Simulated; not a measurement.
Forms of SnTe: one energy to predict

The calculation used DFT PBE, scalar-relativistic, plane waves, PAW. All cells share a 420 eV cutoff and Γ-centred k meshes spaced at most about 0.3 Å⁻¹ (about 0.25 or finer for metals, 2π included). No spin polarisation.

Temperature and zero-point effects are left out. Rows are sorted by volume; energies count from the lowest form computed. Coordination counts Te atoms around Sn (those within 1.25 times the shortest such distance or 1.15 times the sum of covalent radii). The table shows 6 of 14 forms computed.

```csv
row,form,source,atoms,coordination,V (Å³/atom),gap on mesh (eV),ΔE (meV/atom)
1,P4/mmm,invented,2,Sn 2,31.5,0,260
2,"rock salt type, Fm-3m",COD,2,Sn 6,32.9,0.05,0
3,Pm-3m,invented,6,Sn 4,37.4,0,?
4,R-3m,invented,4,Sn 3,37.7,0.25,41
5,"anti-cooperite type, P4_2/mmc",invented,4,Sn 4,43.4,0,262
6,P6_3/mmc,invented,8,Sn 3,45.7,0.93,118
```

The cell of row 3:

```yaml
crystal:
  lattice:
    - [6.07449, 0.00000, 0.00000]
    - [0.00000, 6.07449, 0.00000]
    - [0.00000, 0.00000, 6.07449]
  atoms:
    - { symbol: Sn, position: [0.50000, 0.50000, 0.00000] }
    - { symbol: Sn, position: [0.50000, 0.00000, 0.50000] }
    - { symbol: Sn, position: [0.00000, 0.50000, 0.50000] }
    - { symbol: Te, position: [0.00000, 0.00000, 0.50000] }
    - { symbol: Te, position: [0.00000, 0.50000, 0.00000] }
    - { symbol: Te, position: [0.50000, 0.00000, 0.00000] }
```

Question: Estimate the missing energy, and say where the row ranks.

Answer: 0.48 eV/atom, which puts it above row 5, the highest in the table. Counting Te atoms around Sn, row 3 has Sn 4 and the lowest form (row 2) has Sn 6.

The lowest form is a structure that the Crystallography Open Database (COD) lists.

Weakly bound directions are ill-defined at this level, which has no dispersion term (R-3m, P6_3/mmc), and this can change margins and order among such cells. Spin–orbit coupling, which can matter for Te, is left out. Kohn–Sham gaps at this level usually fall short of measured ones. The missing spin–orbit coupling can work the other way here. The zero gap of P4_2/mmc, Pm-3m may come from the functional, which often closes small gaps. Cells relaxed within their symmetry can be saddle points. Some candidate types were left out of the draw beforehand, so a known form may be missing.
